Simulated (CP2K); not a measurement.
Runs of CP2K 2026.2 on SrCd. Symmetry: Pm-3m, No. 221, cubic system. The conventional cell has a = 4.003 Å, b = 4.003 Å, c = 4.003 Å, α = 90.00°, β = 90.00°, γ = 90.00°. Around Cd (site symmetry m-3m) lie 8 Sr at 3.47 Å. Around Sr (site symmetry m-3m) lie 8 Cd at 3.47 Å. 

```csv
level,cell,smearing,NGRIDS,gap on the mesh (eV),pressure (GPa)
PBE,strain = -0.02,fermi-dirac 0.05 eV,4,none,2.4
PBEsol,as given,gaussian 0.1 eV,5,none,-0.1
PBE,strain = -0.01,fermi-dirac 0.05 eV,4,none,2.1
PBE,as given,gaussian 0.1 eV,5,none,(a)
```

Alike in all rows: task single point; potentials or basis POTENTIAL_UZH Cd GTH-PBE-q12, Sr GTH-PBE-q10; TZVP-MOLOPT-PBE-GTH basis; no spin polarisation; k mesh 7 × 7 × 7.

Q: Fill in the values left out.

A: (a) 1.7.

Caveats: the basis of atomic orbitals isn't converged, which shifts pressures, moduli and gaps; the potentials were made for another functional, which shifts forces and pressure (some runs).

A k mesh can miss the band edges, and the runs leave out spin-orbit coupling on Cd, Sr.

A gap of «none» marks a metal or a gap under the smearing width.

Wall time of the runs with 2 atoms in the input: PBE single point (3 runs), 22 to 23 s each; PBEsol single point, 24 s. They ran on one thread of Arm Neoverse V2. Launch command: `OMP_NUM_THREADS=1 cp2k.psmp -i srcd_scf.inp -o srcd_scf.out`. This isn't a like-for-like benchmark. The hosts were shared with other jobs.
